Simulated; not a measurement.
# ZrB2: the cost of one run

Computed with an electronic-structure code (DFT r2SCAN, scalar-relativistic, plane waves, PAW, unless a step's input says otherwise).

**1. The starting structure**

The structure is hexagonal, space group P6/mmm (No. 191). The conventional cell has a = 3.168 Å, b = 3.168 Å, c = 3.552 Å, α = 90.00°, β = 90.00°, γ = 120.00°. Zr (site symmetry 6/mmm) has 12 B at 2.55 Å as nearest neighbours. Around B (site symmetry -6m2) lie 3 B at 1.83 Å and 6 Zr at 2.55 Å.

Structure file:

```
Zr B
1.0
     3.16752    0.00000    0.00000
    -1.58376    2.74316    0.00000
     0.00000    0.00000    3.55239
Zr B
1 2
Direct
  0.00000 0.00000 0.00000
  0.33333 0.66667 0.50000
  0.66667 0.33333 0.50000
```

(A quick probe on a coarse mesh, which set the mesh and smearing, is not shown.)

**3. Full relaxation**

The input, input.yaml:

```yaml
crystal:
  lattice:
    - [3.1675246616, 0.0, 0.0]
    - [-1.5837623308, 2.743156824, 0.0]
    - [0.0, 0.0, 3.55238806]
  atoms:
    - { symbol: Zr, position: [0.0, 0.0, 0.0] }
    - { symbol: B, position: [0.33333333, 0.66666667, 0.5] }
    - { symbol: B, position: [0.66666667, 0.33333333, 0.5] }
basis:
  ecutwfc: 500
kpoints:
  mp_grid: { grid: [15, 15, 12] }
hamiltonian:
  xc: r2scan
scf:
  occupations: { method: gaussian, width: 0.1 }
output:
  forces: true
  stress: true
  eigenvalues: true
relax:
  adjacent_minimum: "off"
  f_tol: 0.01
  max_steps: 80
  cell: { stress_tol: 0.05 }
```

**Question.** How long does this run take on 1 thread of an Arm CPU, shared host, and how much memory does it need?

About 41 s, with a peak of 0.46 GiB.
